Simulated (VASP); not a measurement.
# TiH2 (I4/mmm) in VASP: further runs, part 4 of 7

VASP 6.6.1. The steps go on from the part before.

### 49 Equation of state, PBE, 7.03 Å³/atom

INCAR reads:

```
SYSTEM = TiH2
PREC = Low
ENCUT = 400
EDIFF = 1E-6
ISMEAR = -1
SIGMA = 0.15
LREAL = .FALSE.
LASPH = .TRUE.
NELM = 100
ALGO = Normal
ISIF = 2
LWAVE = .FALSE.
LCHARG = .FALSE.
GGA = PE
ADDGRID = .FALSE.
```

KPOINTS reads:

```
regular mesh
0
G
  8 8 8
  0 0 0
```

POSCAR reads:

```
TiH2
1.0
   -1.5803726348      1.5803726348      2.1119480214
    1.5803726348     -1.5803726348      2.1119480214
    1.5803726348      1.5803726348     -2.1119480214
Ti H
1 2
Direct
    0.0000000000      0.0000000000      0.0000000000
    0.2500000000      0.7500000000      0.5000000000
    0.7500000000      0.2500000000      0.5000000000
```

Started as:

```sh
$ cat potpaw_PBE.64/Ti_sv/POTCAR potpaw_PBE.64/H/POTCAR > POTCAR
$ mpirun -np 1 vasp_std > vasp.out
```

Wall time 5.1 s (1 thread of AMD EPYC 7R13 (Zen 3), shared host); peak memory 0.08 GiB.

The run converged, but some of its settings lie outside the range that counts as converged, so its numbers aren't taken as properties of the crystal.

Results:

```yaml
Free_energy: -16.1088 eV
Pressure: 2.8 GPa
Band_gap_on_the_k_mesh: none (metal or under the smearing width)
```

### 50 Equation of state, PBE, 7.47 Å³/atom

INCAR is that of step 49.

KPOINTS is that of step 49.

POSCAR reads:

```
TiH2
1.0
   -1.6123079588      1.6123079588      2.1546251362
    1.6123079588     -1.6123079588      2.1546251362
    1.6123079588      1.6123079588     -2.1546251362
Ti H
1 2
Direct
    0.0000000000      0.0000000000      0.0000000000
    0.2500000000      0.7500000000      0.5000000000
    0.7500000000      0.2500000000      0.5000000000
```

Started as:

```sh
$ cat potpaw_PBE.64/Ti_sv/POTCAR potpaw_PBE.64/H/POTCAR > POTCAR
$ mpirun -np 1 vasp_std > vasp.out
```

Run time: 5.2 s. Hardware: 1 thread of AMD EPYC 7R13 (Zen 3), shared host; peak memory 0.08 GiB.

These settings aren't checked as converged: the numbers below hold their error.

Results:

* Free energy: -16.1098 eV
* Pressure: -5.3 GPa
* Band gap on the k mesh: none (metal or under the smearing width)

### 51 Equation of state, PBE, 7.03 Å³/atom

Changes to INCAR since step 50:

```diff
@@ -1,3 +1,3 @@
 SYSTEM = TiH2
-PREC = Low
+PREC = Normal
 ENCUT = 400
```

KPOINTS is that of step 50.

POSCAR reads:

```
TiH2
1.0
   -1.5803726348      1.5803726348      2.1119480214
    1.5803726348     -1.5803726348      2.1119480214
    1.5803726348      1.5803726348     -2.1119480214
Ti H
1 2
Direct
    0.0000000000      0.0000000000      0.0000000000
    0.2500000000      0.7500000000      0.5000000000
    0.7500000000      0.2500000000      0.5000000000
```

Potentials or basis: VASP PAW PBE potentials, release 64 (Ti_sv, H).

Started as:

```sh
$ cat potpaw_PBE.64/Ti_sv/POTCAR potpaw_PBE.64/H/POTCAR > POTCAR
$ mpirun -np 1 vasp_std > vasp.out
```

It took 6.4 s on 1 thread of AMD EPYC 7R13 (Zen 3), shared host; peak memory 0.09 GiB.

These settings aren't checked as converged: the numbers below hold their error.

Results:

```yaml
Free_energy: -16.1063 eV
Pressure: 2.6 GPa
Band_gap_on_the_k_mesh: none (metal or under the smearing width)
```

### 52 Equation of state, PBE, 7.47 Å³/atom

INCAR is that of step 51.

KPOINTS is that of step 51.

POSCAR reads:

```
TiH2
1.0
   -1.6123079588      1.6123079588      2.1546251362
    1.6123079588     -1.6123079588      2.1546251362
    1.6123079588      1.6123079588     -2.1546251362
Ti H
1 2
Direct
    0.0000000000      0.0000000000      0.0000000000
    0.2500000000      0.7500000000      0.5000000000
    0.7500000000      0.2500000000      0.5000000000
```

Started as:

```sh
$ cat potpaw_PBE.64/Ti_sv/POTCAR potpaw_PBE.64/H/POTCAR > POTCAR
$ mpirun -np 1 vasp_std > vasp.out
```

Run time: 5.2 s. Hardware: 1 thread of AMD EPYC 7R13 (Zen 3), shared host; peak memory 0.09 GiB.

These settings aren't checked as converged: the numbers below hold their error.

Results:

```
Free energy            : -16.1058 eV
Pressure               : -5.4 GPa
Band gap on the k mesh : none (metal or under the smearing width)
```

### 53 Equation of state, PBE, 7.03 Å³/atom

Changes to INCAR since step 52:

```diff
@@ -1,3 +1,3 @@
 SYSTEM = TiH2
-PREC = Normal
+PREC = Accurate
 ENCUT = 400
@@ -6,3 +6,3 @@
 SIGMA = 0.15
-LREAL = .FALSE.
+LREAL = Auto
 LASPH = .TRUE.
```

KPOINTS is that of step 52.

POSCAR reads:

```
TiH2
1.0
   -1.5803726348      1.5803726348      2.1119480214
    1.5803726348     -1.5803726348      2.1119480214
    1.5803726348      1.5803726348     -2.1119480214
Ti H
1 2
Direct
    0.0000000000      0.0000000000      0.0000000000
    0.2500000000      0.7500000000      0.5000000000
    0.7500000000      0.2500000000      0.5000000000
```

Started as:

```sh
$ cat potpaw_PBE.64/Ti_sv/POTCAR potpaw_PBE.64/H/POTCAR > POTCAR
$ mpirun -np 1 vasp_std > vasp.out
```

Wall time 14 s (1 thread of AMD EPYC 7R13 (Zen 3), shared host); peak memory 0.1 GiB.

The run converged, but some of its settings lie outside the range that counts as converged, so its numbers aren't taken as properties of the crystal.

Results:

```
Free energy            : -16.1060 eV
Pressure               : 2.6 GPa
Band gap on the k mesh : none (metal or under the smearing width)
```

### 54 Equation of state, PBE, 7.47 Å³/atom

INCAR is that of step 53.

KPOINTS is that of step 53.

POSCAR reads:

```
TiH2
1.0
   -1.6123079588      1.6123079588      2.1546251362
    1.6123079588     -1.6123079588      2.1546251362
    1.6123079588      1.6123079588     -2.1546251362
Ti H
1 2
Direct
    0.0000000000      0.0000000000      0.0000000000
    0.2500000000      0.7500000000      0.5000000000
    0.7500000000      0.2500000000      0.5000000000
```

Potentials or basis: VASP PAW PBE potentials, release 64 (Ti_sv, H).

Started as:

```sh
$ cat potpaw_PBE.64/Ti_sv/POTCAR potpaw_PBE.64/H/POTCAR > POTCAR
$ mpirun -np 1 vasp_std > vasp.out
```

Run time: 15 s. Hardware: 1 thread of AMD EPYC 7R13 (Zen 3), shared host; peak memory 0.1 GiB.

The run converged, but some of its settings lie outside the range that counts as converged, so its numbers aren't taken as properties of the crystal.

Results:

* Free energy: -16.1055 eV
* Pressure: -5.4 GPa
* Band gap on the k mesh: none (metal or under the smearing width)

### 55 Equation of state, PBE, 7.03 Å³/atom

Changes to INCAR since step 54:

```diff
@@ -3,6 +3,6 @@
 ENCUT = 400
-EDIFF = 1E-6
+EDIFF = 0.01
 ISMEAR = -1
 SIGMA = 0.15
-LREAL = Auto
+LREAL = .FALSE.
 LASPH = .TRUE.
```

KPOINTS is that of step 54.

POSCAR reads:

```
TiH2
1.0
   -1.5803726348      1.5803726348      2.1119480214
    1.5803726348     -1.5803726348      2.1119480214
    1.5803726348      1.5803726348     -2.1119480214
Ti H
1 2
Direct
    0.0000000000      0.0000000000      0.0000000000
    0.2500000000      0.7500000000      0.5000000000
    0.7500000000      0.2500000000      0.5000000000
```

Started as:

```sh
$ cat potpaw_PBE.64/Ti_sv/POTCAR potpaw_PBE.64/H/POTCAR > POTCAR
$ mpirun -np 1 vasp_std > vasp.out
```

It took 6.1 s on 1 thread of AMD EPYC 7R13 (Zen 3), shared host; peak memory 0.1 GiB.

The run converged, but some of its settings lie outside the range that counts as converged, so its numbers aren't taken as properties of the crystal.

What came out:

* Free energy: -16.1065 eV
* Pressure: 1.6 GPa
* Band gap on the k mesh: none (metal or under the smearing width)

### 56 Equation of state, PBE, 7.47 Å³/atom

INCAR is that of step 55.

KPOINTS is that of step 55.

POSCAR reads:

```
TiH2
1.0
   -1.6123079588      1.6123079588      2.1546251362
    1.6123079588     -1.6123079588      2.1546251362
    1.6123079588      1.6123079588     -2.1546251362
Ti H
1 2
Direct
    0.0000000000      0.0000000000      0.0000000000
    0.2500000000      0.7500000000      0.5000000000
    0.7500000000      0.2500000000      0.5000000000
```

Started as:

```sh
$ cat potpaw_PBE.64/Ti_sv/POTCAR potpaw_PBE.64/H/POTCAR > POTCAR
$ mpirun -np 1 vasp_std > vasp.out
```

Run time: 5.7 s. Hardware: 1 thread of AMD EPYC 7R13 (Zen 3), shared host; peak memory 0.1 GiB.

These settings aren't checked as converged: the numbers below hold their error.

What came out:

| Quantity | Value |
| --- | --- |
| Free energy | -16.1059 eV |
| Pressure | -6.3 GPa |
| Band gap on the k mesh | none (metal or under the smearing width) |

### 57 Equation of state, PBE, 7.03 Å³/atom

Changes to INCAR since step 56:

```diff
@@ -3,3 +3,3 @@
 ENCUT = 400
-EDIFF = 0.01
+EDIFF = 0.001
 ISMEAR = -1
```

KPOINTS is that of step 56.

POSCAR reads:

```
TiH2
1.0
   -1.5803726348      1.5803726348      2.1119480214
    1.5803726348     -1.5803726348      2.1119480214
    1.5803726348      1.5803726348     -2.1119480214
Ti H
1 2
Direct
    0.0000000000      0.0000000000      0.0000000000
    0.2500000000      0.7500000000      0.5000000000
    0.7500000000      0.2500000000      0.5000000000
```

Potentials or basis: VASP PAW PBE potentials, release 64 (Ti_sv, H).

Started as:

```sh
$ cat potpaw_PBE.64/Ti_sv/POTCAR potpaw_PBE.64/H/POTCAR > POTCAR
$ mpirun -np 1 vasp_std > vasp.out
```

Run time: 6.2 s. Hardware: 1 thread of AMD EPYC 7R13 (Zen 3), shared host; peak memory 0.1 GiB.

These settings aren't checked as converged: the numbers below hold their error.

Results:

* Free energy: -16.1063 eV
* Pressure: 1.7 GPa
* Band gap on the k mesh: none (metal or under the smearing width)

### 58 Equation of state, PBE, 7.47 Å³/atom

INCAR is that of step 57.

KPOINTS is that of step 57.

POSCAR reads:

```
TiH2
1.0
   -1.6123079588      1.6123079588      2.1546251362
    1.6123079588     -1.6123079588      2.1546251362
    1.6123079588      1.6123079588     -2.1546251362
Ti H
1 2
Direct
    0.0000000000      0.0000000000      0.0000000000
    0.2500000000      0.7500000000      0.5000000000
    0.7500000000      0.2500000000      0.5000000000
```

Started as:

```sh
$ cat potpaw_PBE.64/Ti_sv/POTCAR potpaw_PBE.64/H/POTCAR > POTCAR
$ mpirun -np 1 vasp_std > vasp.out
```

It took 6 s on 1 thread of AMD EPYC 7R13 (Zen 3), shared host; peak memory 0.1 GiB.

The run converged, but some of its settings lie outside the range that counts as converged, so its numbers aren't taken as properties of the crystal.

What came out:

| Item | Value |
| --- | --- |
| Free energy | -16.1058 eV |
| Pressure | -6.2 GPa |
| Band gap on the k mesh | none (metal or under the smearing width) |

### 59 Equation of state, PBE, 7.03 Å³/atom

Changes to INCAR since step 58:

```diff
@@ -3,3 +3,3 @@
 ENCUT = 400
-EDIFF = 0.001
+EDIFF = 1E-4
 ISMEAR = -1
```

KPOINTS is that of step 58.

POSCAR reads:

```
TiH2
1.0
   -1.5803726348      1.5803726348      2.1119480214
    1.5803726348     -1.5803726348      2.1119480214
    1.5803726348      1.5803726348     -2.1119480214
Ti H
1 2
Direct
    0.0000000000      0.0000000000      0.0000000000
    0.2500000000      0.7500000000      0.5000000000
    0.7500000000      0.2500000000      0.5000000000
```

Started as:

```sh
$ cat potpaw_PBE.64/Ti_sv/POTCAR potpaw_PBE.64/H/POTCAR > POTCAR
$ mpirun -np 1 vasp_std > vasp.out
```

Run time: 6.5 s. Hardware: 1 thread of AMD EPYC 7R13 (Zen 3), shared host; peak memory 0.1 GiB.

The run converged, but some of its settings lie outside the range that counts as converged, so its numbers aren't taken as properties of the crystal.

Results:

| Item | Value |
| --- | --- |
| Free energy | -16.1063 eV |
| Pressure | 2.2 GPa |
| Band gap on the k mesh | none (metal or under the smearing width) |

### 60 Equation of state, PBE, 7.47 Å³/atom

INCAR is that of step 59.

KPOINTS is that of step 59.

POSCAR reads:

```
TiH2
1.0
   -1.6123079588      1.6123079588      2.1546251362
    1.6123079588     -1.6123079588      2.1546251362
    1.6123079588      1.6123079588     -2.1546251362
Ti H
1 2
Direct
    0.0000000000      0.0000000000      0.0000000000
    0.2500000000      0.7500000000      0.5000000000
    0.7500000000      0.2500000000      0.5000000000
```

Potentials or basis: VASP PAW PBE potentials, release 64 (Ti_sv, H).

Started as:

```sh
$ cat potpaw_PBE.64/Ti_sv/POTCAR potpaw_PBE.64/H/POTCAR > POTCAR
$ mpirun -np 1 vasp_std > vasp.out
```

Wall time 6.8 s (1 thread of AMD EPYC 7R13 (Zen 3), shared host); peak memory 0.1 GiB.

These settings aren't checked as converged: the numbers below hold their error.

Results:

| Item | Value |
| --- | --- |
| Free energy | -16.1058 eV |
| Pressure | -5.8 GPa |
| Band gap on the k mesh | none (metal or under the smearing width) |

### 61 Equation of state, PBE, 7.03 Å³/atom

Changes to INCAR since step 60:

```diff
@@ -3,3 +3,3 @@
 ENCUT = 400
-EDIFF = 1E-4
+EDIFF = 1E-5
 ISMEAR = -1
```

KPOINTS is that of step 60.

POSCAR reads:

```
TiH2
1.0
   -1.5803726348      1.5803726348      2.1119480214
    1.5803726348     -1.5803726348      2.1119480214
    1.5803726348      1.5803726348     -2.1119480214
Ti H
1 2
Direct
    0.0000000000      0.0000000000      0.0000000000
    0.2500000000      0.7500000000      0.5000000000
    0.7500000000      0.2500000000      0.5000000000
```

Started as:

```sh
$ cat potpaw_PBE.64/Ti_sv/POTCAR potpaw_PBE.64/H/POTCAR > POTCAR
$ mpirun -np 1 vasp_std > vasp.out
```

Wall time 6.9 s (1 thread of AMD EPYC 7R13 (Zen 3), shared host); peak memory 0.1 GiB.

These settings aren't checked as converged: the numbers below hold their error.

What came out:

```
Free energy            : -16.1063 eV
Pressure               : 2.2 GPa
Band gap on the k mesh : none (metal or under the smearing width)
```

### 62 Equation of state, PBE, 7.47 Å³/atom

INCAR is that of step 61.

KPOINTS is that of step 61.

POSCAR reads:

```
TiH2
1.0
   -1.6123079588      1.6123079588      2.1546251362
    1.6123079588     -1.6123079588      2.1546251362
    1.6123079588      1.6123079588     -2.1546251362
Ti H
1 2
Direct
    0.0000000000      0.0000000000      0.0000000000
    0.2500000000      0.7500000000      0.5000000000
    0.7500000000      0.2500000000      0.5000000000
```

Started as:

```sh
$ cat potpaw_PBE.64/Ti_sv/POTCAR potpaw_PBE.64/H/POTCAR > POTCAR
$ mpirun -np 1 vasp_std > vasp.out
```

Wall time 7 s (1 thread of AMD EPYC 7R13 (Zen 3), shared host); peak memory 0.1 GiB.

These settings aren't checked as converged: the numbers below hold their error.

What came out:

* Free energy: -16.1058 eV
* Pressure: -5.8 GPa
* Band gap on the k mesh: none (metal or under the smearing width)

### 63 Equation of state, PBE, 7.03 Å³/atom

Changes to INCAR since step 62:

```diff
@@ -3,3 +3,3 @@
 ENCUT = 400
-EDIFF = 1E-5
+EDIFF = 1E-6
 ISMEAR = -1
@@ -14,2 +14,2 @@
 GGA = PE
-ADDGRID = .FALSE.
+ADDGRID = .TRUE.
```

KPOINTS is that of step 62.

POSCAR reads:

```
TiH2
1.0
   -1.5803726348      1.5803726348      2.1119480214
    1.5803726348     -1.5803726348      2.1119480214
    1.5803726348      1.5803726348     -2.1119480214
Ti H
1 2
Direct
    0.0000000000      0.0000000000      0.0000000000
    0.2500000000      0.7500000000      0.5000000000
    0.7500000000      0.2500000000      0.5000000000
```

Potentials or basis: VASP PAW PBE potentials, release 64 (Ti_sv, H).

Started as:

```sh
$ cat potpaw_PBE.64/Ti_sv/POTCAR potpaw_PBE.64/H/POTCAR > POTCAR
$ mpirun -np 1 vasp_std > vasp.out
```

It took 9.2 s on 1 thread of AMD EPYC 7R13 (Zen 3), shared host; peak memory 0.13 GiB.

These settings aren't checked as converged: the numbers below hold their error.

Results:

- Free energy: -16.1063 eV
- Pressure: 2.7 GPa
- Band gap on the k mesh: none (metal or under the smearing width)

### 64 Equation of state, PBE, 7.47 Å³/atom

INCAR is that of step 63.

KPOINTS is that of step 63.

POSCAR reads:

```
TiH2
1.0
   -1.6123079588      1.6123079588      2.1546251362
    1.6123079588     -1.6123079588      2.1546251362
    1.6123079588      1.6123079588     -2.1546251362
Ti H
1 2
Direct
    0.0000000000      0.0000000000      0.0000000000
    0.2500000000      0.7500000000      0.5000000000
    0.7500000000      0.2500000000      0.5000000000
```

Started as:

```sh
$ cat potpaw_PBE.64/Ti_sv/POTCAR potpaw_PBE.64/H/POTCAR > POTCAR
$ mpirun -np 1 vasp_std > vasp.out
```

Run time: 8.9 s. Hardware: 1 thread of AMD EPYC 7R13 (Zen 3), shared host; peak memory 0.13 GiB.

The run converged, but some of its settings lie outside the range that counts as converged, so its numbers aren't taken as properties of the crystal.

Results:

- Free energy: -16.1058 eV
- Pressure: -5.4 GPa
- Band gap on the k mesh: none (metal or under the smearing width)

### 65 Equation of state, PBE, 7.03 Å³/atom

Changes to INCAR since step 64:

```diff
@@ -7,3 +7,3 @@
 LREAL = .FALSE.
-LASPH = .TRUE.
+LASPH = .FALSE.
 NELM = 100
@@ -14,2 +14,2 @@
 GGA = PE
-ADDGRID = .TRUE.
+ADDGRID = .FALSE.
```

KPOINTS is that of step 64.

POSCAR reads:

```
TiH2
1.0
   -1.5803726348      1.5803726348      2.1119480214
    1.5803726348     -1.5803726348      2.1119480214
    1.5803726348      1.5803726348     -2.1119480214
Ti H
1 2
Direct
    0.0000000000      0.0000000000      0.0000000000
    0.2500000000      0.7500000000      0.5000000000
    0.7500000000      0.2500000000      0.5000000000
```

Started as:

```sh
$ cat potpaw_PBE.64/Ti_sv/POTCAR potpaw_PBE.64/H/POTCAR > POTCAR
$ mpirun -np 1 vasp_std > vasp.out
```

Run time: 6.8 s. Hardware: 1 thread of AMD EPYC 7R13 (Zen 3), shared host; peak memory 0.1 GiB.

These settings aren't checked as converged: the numbers below hold their error.

What came out:

| Property | Result |
| --- | --- |
| Free energy | -16.1059 eV |
| Pressure | 2.6 GPa |
| Band gap on the k mesh | none (metal or under the smearing width) |

### 66 Equation of state, PBE, 7.47 Å³/atom

INCAR is that of step 65.

KPOINTS is that of step 65.

POSCAR reads:

```
TiH2
1.0
   -1.6123079588      1.6123079588      2.1546251362
    1.6123079588     -1.6123079588      2.1546251362
    1.6123079588      1.6123079588     -2.1546251362
Ti H
1 2
Direct
    0.0000000000      0.0000000000      0.0000000000
    0.2500000000      0.7500000000      0.5000000000
    0.7500000000      0.2500000000      0.5000000000
```

Potentials or basis: VASP PAW PBE potentials, release 64 (Ti_sv, H).

Started as:

```sh
$ cat potpaw_PBE.64/Ti_sv/POTCAR potpaw_PBE.64/H/POTCAR > POTCAR
$ mpirun -np 1 vasp_std > vasp.out
```

Run time: 6.6 s. Hardware: 1 thread of AMD EPYC 7R13 (Zen 3), shared host; peak memory 0.1 GiB.

These settings aren't checked as converged: the numbers below hold their error.

What came out:

```
Free energy            : -16.1053 eV
Pressure               : -5.4 GPa
Band gap on the k mesh : none (metal or under the smearing width)
```

### 67 Equation of state, PBE, 7.03 Å³/atom

INCAR reads:

```
SYSTEM = TiH2
PREC = Normal
ENCUT = 400
EDIFF = 1E-4
ISMEAR = -1
SIGMA = 0.15
LREAL = Auto
LASPH = .TRUE.
NELM = 100
ALGO = Normal
ISIF = 2
LWAVE = .FALSE.
LCHARG = .FALSE.
GGA = PE
ADDGRID = .FALSE.
```

KPOINTS is that of step 66.

POSCAR reads:

```
TiH2
1.0
   -1.5803726348      1.5803726348      2.1119480214
    1.5803726348     -1.5803726348      2.1119480214
    1.5803726348      1.5803726348     -2.1119480214
Ti H
1 2
Direct
    0.0000000000      0.0000000000      0.0000000000
    0.2500000000      0.7500000000      0.5000000000
    0.7500000000      0.2500000000      0.5000000000
```

Started as:

```sh
$ cat potpaw_PBE.64/Ti_sv/POTCAR potpaw_PBE.64/H/POTCAR > POTCAR
$ mpirun -np 1 vasp_std > vasp.out
```

Run time: 6.4 s. Hardware: 1 thread of AMD EPYC 7R13 (Zen 3), shared host; peak memory 0.09 GiB.

The run converged, but some of its settings lie outside the range that counts as converged, so its numbers aren't taken as properties of the crystal.

Results:

- Free energy: -16.1046 eV
- Pressure: 2.3 GPa
- Band gap on the k mesh: none (metal or under the smearing width)

### 68 Equation of state, PBE, 7.47 Å³/atom

INCAR is that of step 67.

KPOINTS is that of step 67.

POSCAR reads:

```
TiH2
1.0
   -1.6123079588      1.6123079588      2.1546251362
    1.6123079588     -1.6123079588      2.1546251362
    1.6123079588      1.6123079588     -2.1546251362
Ti H
1 2
Direct
    0.0000000000      0.0000000000      0.0000000000
    0.2500000000      0.7500000000      0.5000000000
    0.7500000000      0.2500000000      0.5000000000
```

Started as:

```sh
$ cat potpaw_PBE.64/Ti_sv/POTCAR potpaw_PBE.64/H/POTCAR > POTCAR
$ mpirun -np 1 vasp_std > vasp.out
```

Run time: 6.3 s. Hardware: 1 thread of AMD EPYC 7R13 (Zen 3), shared host; peak memory 0.08 GiB.

These settings aren't checked as converged: the numbers below hold their error.

Results:

- Free energy: -16.1045 eV
- Pressure: -5.7 GPa
- Band gap on the k mesh: none (metal or under the smearing width)

(Continued in part 5 of 7.)
